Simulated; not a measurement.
# MnNi3 (Pm-3m): further runs

One crystal, MnNi3, is run at these levels: PBEsol; tasks: phonons, elastic constants.

Program: an electronic-structure code. These are calculated values, not measurements. Logs are shortened: lines on timing, memory, paths and dates and some standing lists are left out, and cuts for length are marked.

**1. The crystal as given**

It takes space group Pm-3m (No. 221, cubic). Conventional cell: a = 3.593 Å, b = 3.593 Å, c = 3.593 Å, α = 90.00°, β = 90.00°, γ = 90.00°. Ni (site symmetry 4/mmm) is surrounded by 8 Ni at 2.54 Å and 4 Mn at 2.54 Å. Mn (site symmetry m-3m) has 12 Ni at 2.54 Å as nearest neighbours.

**2. Phonons, PBEsol, collinear spin, ferromagnetic start**

The input, input.yaml:

```yaml
crystal:
  lattice:
    - [3.593, 0.0, 0.0]
    - [0.0, 3.593, 0.0]
    - [0.0, 0.0, 3.593]
  atoms:
    - { symbol: Ni, position: [0.5, 0.5, 0.0], spin: 1.0 }
    - { symbol: Ni, position: [0.5, 0.0, 0.5], spin: 1.0 }
    - { symbol: Ni, position: [0.0, 0.5, 0.5], spin: 1.0 }
    - { symbol: Mn, position: [0.0, 0.0, 0.0], spin: 4.0 }
hamiltonian:
  xc: pbesol
  pseudopotentials: { kind: paw }
magnetization:
  spin_polarized: true
kpoints:
  mp_grid: { grid: [6, 6, 6] }
scf:
  occupations: { method: fermi_dirac, width: 0.05 }
phonons:
  method: dfpt
```

Potentials or basis: built-in PAW.

Run with:

```sh
$ dft run input.yaml --threads 2 --pin off --max-ram 5632MiB --backend cpu --events-out ev --progress --plain --runs-dir out
```

Log:

```text
Warning: RAYON_NUM_THREADS=2 ignored (pool sized by the plan → 2); use --threads N
zone centre: on kpoints.mp_grid the ground state, and the responses unless they are solved on pairs of k-points, stand on 64 of the mesh's 216 k-points, reduced under 8 symmetry operations, with k and −k counted as one. Each operation leaves every solved displacement unchanged or reverses it
Engine: dft, aarch64-unknown-linux-gnu
Pseudopotentials: kind: paw
Pseudopotential: Ni, paw, valence charge 18, recommended cutoff 420 eV (normal), Ni.paw
Pseudopotential: Mn, paw, valence charge 15, recommended cutoff 420 eV (normal), Mn.paw
Functional definition: PBEsol
  exchange = pbesol_x
  correlation = pbesol_c
Crystal: 4 atoms, lattice volume = 46.384 Å³
Basis set: ecut = 420 eV, 925 PW (Γ), exchange–correlation on 50×50×50 points (8 copies of the dense FFT grid, shifted against one another)
Bands: 46, of which v1, the nominal top of the filled ones, is band 35 counted from 1 (34 counted from 0)
Symmetry: 48 space group operations
Space group: Pm-3m (ITA 221), of the structure as read, at distance tolerance 3.6e-5 Å
Magnetic group: BNS 221.92 (UNI 1594), of the structure as read, at distance tolerance 3.6e-5 Å
k-points: 20 of 216
Non-local potential: Ni, projectors of the file, l = 0: 3, l = 1: 2, l = 2: 3, l = 3: 1
Non-local potential: Mn, projectors of the file, l = 0: 3, l = 1: 2, l = 2: 3, l = 3: 1
PAW form: soft (Blöchl's): semilocal exchange-correlation on the pseudo side does not see the compensation charge
PAW frozen core: Ni, regenerated for the run's functional, and the local potential with it (the file was generated under x = pbe(κ = 0.804, μ = 0.2195149727645171), c = pbe(β = 0.06672455060314922))
PAW frozen core: Mn, regenerated for the run's functional, and the local potential with it (the file was generated under x = pbe(κ = 0.804, μ = 0.2195149727645171), c = pbe(β = 0.06672455060314922))
PAW one-centre angular grid: Ni, 590 points (default); XC on 64 Gauss nodes
PAW one-centre angular grid: Mn, 590 points (default); XC on 64 Gauss nodes
Initial density: superposition of atomic densities (chi_scale 0.1, normalization cell)
Starting moments: Σ|m| = 7 μB on 4 of 4 sites
Initial wavefunctions: pseudopotential atomic-orbital guess
Functional: x = pbesol(κ = 0.804, μ = 0.12345679012345678), c = pbesol(β = 0.046)
SCF 1 converged in 13 iterations: F = -21283.880612 eV  dr2 = 1.54e-8
[... 17 lines left out ...]
SCF 2 converged in 9 iterations: F = -21283.880612 eV  dr2 = 5.31e-13
DFPT response loops at Γ: preconditioner auto → Kerker (q_TF=auto, 2.915 Å⁻¹) (partly filled bands, converged f_vac=0.000); β = 1.00, the filter's whole step (`scf.mixing.beta` (0.30) is not read by the response loops under this deck's `scf.mixing.preconditioner`; to damp them name `kerker` or `kerker_dos`, under which they read `scf.mixing.beta`, and type it under 1.00, their step now; both keys bind the ground state too); Broyden in place of MSR1
SCF converged after 9 iterations
Magnetization: 4.7923 μB (36.8961 up, 32.1039 down)
Absolute magnetization: 5.1750 μB (∫|ρ↑−ρ↓|, with the PAW one-centre terms)
Spin contamination: 0.1668 ħ² per cell (⟨S²⟩ above its minimum at these occupations)
Per-site moments (μB) at R_I (Å): [(0.5343729699577351, 1.048011799231347), (0.5343729699577356, 1.048011799231347), (0.5343729699577355, 1.048011799231347), (3.2000541761451204, 1.048011799231347)]
Free energy (F): -21283.880612 eV
Harris-Foulkes:  -21283.880612 eV  (|F-HF|=3.64e-12)
Internal energy: -21283.847904 eV  (E = F + TS)
E sigma→0 (E₀):  -21283.864258 eV
Entropy (-TS):   -0.032708 eV (-8.177 meV/atom)
Fermi energy:    17.081543 eV
--- Per-component energies (eV) ---
  E_band       = -1098.981149
  E_kinetic    = 1149.358552
  E_local      = -12340.338231  (includes V_loc(G=0)·N_el)
  E_nonlocal   = 2154.136565
  E_hartree    = 5139.077902
  E_xc         = -365.221367
  E_vxc        = -471.622741  (∫ρ·V_xc dr)
  E_paw        = -6055.867668  (= ΣΔE_a)
  E_vpaw       = -1868.672491  (= ΣTr[D̂ρ^β])
  E_aug_tail   = 0.001320  (compensation charges beyond the density's cutoff)
  E_ewald      = -10965.756493
  E_core_change = 0.761517  (= ΣΔE_core)
  E_smearing   = -0.032708  (= −TS)
  E_closure    = 0.000000  (closes the sum)
  Σ components = -21283.880612   (vs F -21283.880612, Δ=0.00e0)
--- Band table (eV; the first three rows and the last of 128) ---
  k-point 0 ↑: bands = ["-86.0155", "-85.9901", "-85.9901", "-63.1729", "-46.5884", "-46.5884", "-46.5884", "-46.5218", "-46.5218", "-46.5218", "-46.4689", "-46.4689", "-46.4689", "-32.0334", "-32.0334", "-32.0334", "8.3923", "12.3658", "12.3658", "12.9333", "13.0903", "13.0903", "13.0903", "14.9030", "14.9030", "14.9030", "16.0174", "16.0174", "16.5234", "16.6872", "16.6872", "16.6872", "16.8695", "16.8695", "17.1933", "17.1933", "17.1933", "19.4359", "19.4359", "19.4359", "25.9855", "25.9855", "26.4993", "30.7800", "30.7800", "30.7800"]
  k-point 1 ↑: bands = ["-86.0140", "-85.9916", "-85.9901", "-63.1729", "-46.5839", "-46.5839", "-46.5809", "-46.5231", "-46.5231", "-46.5221", "-46.4769", "-46.4721", "-46.4721", "-32.0355", "-32.0336", "-32.0336", "8.7415", "12.4463", "12.5432", "13.0571", "13.2018", "13.2144", "13.2144", "14.7716", "15.0050", "15.0050", "15.8964", "16.0644", "16.1541", "16.1541", "16.4043", "16.6875", "16.7098", "16.7756", "16.8102", "16.8102", "17.1923", "18.0029", "20.4543", "20.4543", "26.0684", "26.3558", "28.2294", "29.6351", "29.6351", "29.7870"]
  k-point 2 ↑: bands = ["-86.0101", "-85.9954", "-85.9901", "-63.1728", "-46.5732", "-46.5732", "-46.5605", "-46.5270", "-46.5270", "-46.5227", "-46.4981", "-46.4787", "-46.4787", "-32.0395", "-32.0339", "-32.0339", "9.7401", "12.2851", "12.9631", "13.4126", "13.5120", "13.5892", "13.5892", "14.4215", "15.1230", "15.1230", "15.3024", "15.3024", "15.5881", "16.0412", "16.0595", "16.1952", "16.3067", "16.3067", "16.3497", "16.5876", "16.6880", "17.1906", "22.3841", "22.3841", "26.3664", "26.5616", "27.1458", "27.1458", "28.1955", "29.1531"]
  k-point 63 ↓: bands = ["-85.2963", "-85.2963", "-85.2963", "-59.6431", "-45.9195", "-45.9125", "-45.9125", "-45.9125", "-45.8083", "-45.8083", "-45.8083", "-45.7652", "-45.7652", "-28.5799", "-28.5799", "-28.5799", "13.0327", "13.0327", "13.0327", "13.2222", "15.4585", "15.4585", "15.4585", "15.7183", "15.7183", "15.7183", "15.9875", "15.9875", "16.7248", "17.0109", "17.0109", "17.0109", "17.2843", "17.2843", "17.2843", "18.6631", "18.6631", "18.6631", "19.3744", "19.3744", "23.7186", "23.7186", "23.7186", "24.3200", "37.9475", "37.9475"]
--- Phonons (Γ-DFPT): 3 representative perturbations + reference, on 64 of 216 k-points (Σ response iterations 9) ---
  k mesh reduced under 8 symmetry operations, with k and −k counted as one. Each operation leaves every solved displacement unchanged or reverses it
  ASR residual: 2.039e-4 → 0.000e0 eV/Å²; symmetrization residual: 4.384e-6 eV/Å²
  ASR residual per site (eV/Å²): 2.04e-4 2.04e-4 2.04e-4 1.57e-4
  Γ frequencies (cm⁻¹): 0.00 0.00 0.00 195.59 195.59 195.59 200.24 200.24 200.24 255.22 255.22 255.22
  non-analytic LO–TO correction: not included (Born effective charges unavailable; polar crystals: no LO–TO splitting at Γ)
```

Run time: 83 s. Hardware: 2 threads of Arm Neoverse V1, shared host; peak memory 1 GiB.

Results:

```yaml
Free_energy: -21283.8806 eV
Band_gap_on_the_k_mesh: none (metal or under the smearing width)
Net_moment: 4.79 μB per cell
Absolute_moment: 5.18 μB per cell
Site_moments: Ni +0.53; Mn +3.20 μB
Highest_phonon_frequency_at_Γ: 255 cm⁻¹
```

Levels at points of the mesh, in eV from the Fermi level:
Spin up:
```
              k point  band 34  band 35  band 36  band 37  band 38  band 39  band 40  band 41
   (0.00, 0.00, 0.00)    -0.21     0.11     0.11     0.11     2.35     2.35     2.35     8.90
  (0.00, 0.00, -0.50)    -1.01    -0.73    -0.67    -0.39     0.11     7.53     7.53     7.63
  (0.00, -0.50, 0.00)    -1.01    -0.73    -0.67    -0.39     0.11     7.53     7.53     7.63
 (0.00, -0.50, -0.50)    -1.12    -1.03    -1.03     0.90     0.90     1.43     1.52    10.88
  (-0.50, 0.00, 0.00)    -1.01    -0.73    -0.67    -0.39     0.11     7.53     7.53     7.63
 (-0.50, 0.00, -0.50)    -1.12    -1.03    -1.03     0.90     0.90     1.43     1.52    10.88
 (-0.50, -0.50, 0.00)    -1.12    -1.03    -1.03     0.90     0.90     1.43     1.52    10.88
(-0.50, -0.50, -0.50)    -0.28    -0.24    -0.20    -0.20    -0.19    -0.19    -0.19     5.57
```
Spin down:
```tsv
k point	band 28	band 29	band 30	band 31	band 32	band 33	band 34	band 35	band 36	band 37
(0.00, 0.00, 0.00)	-0.39	0.15	0.40	0.40	0.40	1.91	1.91	2.44	2.44	2.44
(0.00, 0.00, -0.50)	-1.01	-0.80	-0.80	-0.68	-0.25	0.40	0.89	0.89	1.49	1.80
(0.00, -0.50, 0.00)	-1.01	-0.80	-0.80	-0.68	-0.25	0.40	0.89	0.89	1.49	1.80
(0.00, -0.50, -0.50)	-1.12	-1.02	-1.02	-0.99	-0.70	-0.50	1.26	1.26	1.51	1.51
(-0.50, 0.00, 0.00)	-1.01	-0.80	-0.80	-0.68	-0.25	0.40	0.89	0.89	1.49	1.80
(-0.50, 0.00, -0.50)	-1.12	-1.02	-1.02	-0.99	-0.70	-0.50	1.26	1.26	1.51	1.51
(-0.50, -0.50, 0.00)	-1.12	-1.02	-1.02	-0.99	-0.70	-0.50	1.26	1.26	1.51	1.51
(-0.50, -0.50, -0.50)	-1.09	-0.36	-0.07	-0.07	-0.07	0.20	0.20	0.20	1.58	1.58
```

Phonon frequencies in cm⁻¹ (negative: imaginary):
```tsv
q point	frequencies
(0.000, 0.000, 0.000)	0 0 0 196 196 196 200 200 200 255 255 255
```

Caveat: the PAW data sets come from PBE, with cores solved anew for the run's functional, which leaves a small shift of forces and pressure.

(Part 1 of 2 ends here.)
